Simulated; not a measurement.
Crystal: CsAuBr3.

```
Au Cs Br
1.0
    -3.87960    3.87960    5.65395
     3.87960   -3.87960    5.65395
     3.87960    3.87960   -5.65395
Au Cs Br
2 2 6
Cartesian
  0.0000 0.0000 5.6540
  0.0000 0.0000 0.0000
  3.8796 0.0000 2.8270
  0.0000 3.8796 2.8270
  0.0000 0.0000 3.2544
  0.0000 0.0000 8.0535
  -2.1571 2.1571 5.6540
  2.1571 2.1571 5.6540
  2.1571 -2.1571 5.6540
  1.7225 1.7225 0.0000
```

```yaml
Program: an electronic-structure code
Task: single point
Functional: PBE
Potentials_or_basis: all-electron LAPW, scalar-relativistic
Cutoff: 345 eV (chosen from the basis error)
Basis_error_allowed: 0.001 eV/atom
k_mesh: 5 × 5 × 5
Occupations: fermi-dirac, width 0.05 eV
Spin: no spin polarisation
```

On this cell: pressure 2.6 GPa; largest force 0.695 eV/Å; band gap on the k mesh 0.95 eV, direct.

The same run follows on a disturbed copy (atoms moved at random, drawn with an rms of 0.05 Å):

```xyz
10
Lattice="-3.8796 3.8796 5.6540 3.8796 -3.8796 5.6540 3.8796 3.8796 -5.6540" Properties=species:S:1:pos:R:3 pbc="T T T"
Au    0.0392    0.0651    5.7179
Au    0.0117    0.0067    0.0332
Cs    3.8568    0.0150    2.8153
Cs    0.0065    3.8592    2.8152
Br    0.0412   -0.0037    3.2235
Br    0.0118    0.0108    8.0346
Br   -2.1819    2.1566    5.6690
Br    2.1770    2.1835    5.6618
Br    2.1245   -2.1646    5.6466
Br    1.7217    1.6987    0.0220
```

Question: What does the disturbed cell give?

Answer: The energy moves by +13.6 meV/atom; pressure 2.9 GPa; largest force 1.874 eV/Å; band gap on the k mesh 1.01 eV, indirect (least direct gap 1.02 eV).

Forces in eV/Å, atoms in the order of the input:
```
Au  -0.044 -0.098 -1.871
Au  -0.432  0.165 -0.109
Cs   0.028 -0.015  0.018
Cs  -0.007  0.007  0.011
Br  -0.036  0.054  0.453
Br  -0.020  0.009  1.523
Br   0.722 -0.674 -0.011
Br  -0.641 -0.642 -0.003
Br  -0.296  0.410  0.011
Br   0.727  0.783 -0.022
```

Stress tensor (GPa, compression positive):
```
 3.03  0.29 -0.01
 0.29  3.10 -0.05
-0.01 -0.05  2.68
```

Caveats: spin-orbit coupling is left out, which moves the levels of the heavy elements; an odd mesh through Γ misses points on the zone boundary, where band edges often lie.

The runs don't all hold the same shells in valence.

Of two timed runs behind this (PBE single point; inputs of 10 atoms), the shorter took 64 s of wall time and the longer 8.9 min, on 8 threads of Intel Xeon Platinum 8259CL (Skylake/Cascade Lake). Launch command: `dft run input.yaml --threads 8 --pin off --max-ram 24576MiB --backend cpu --events-out ev --progress --plain --runs-dir out`. The hosts were shared with other jobs. The program was a development build.
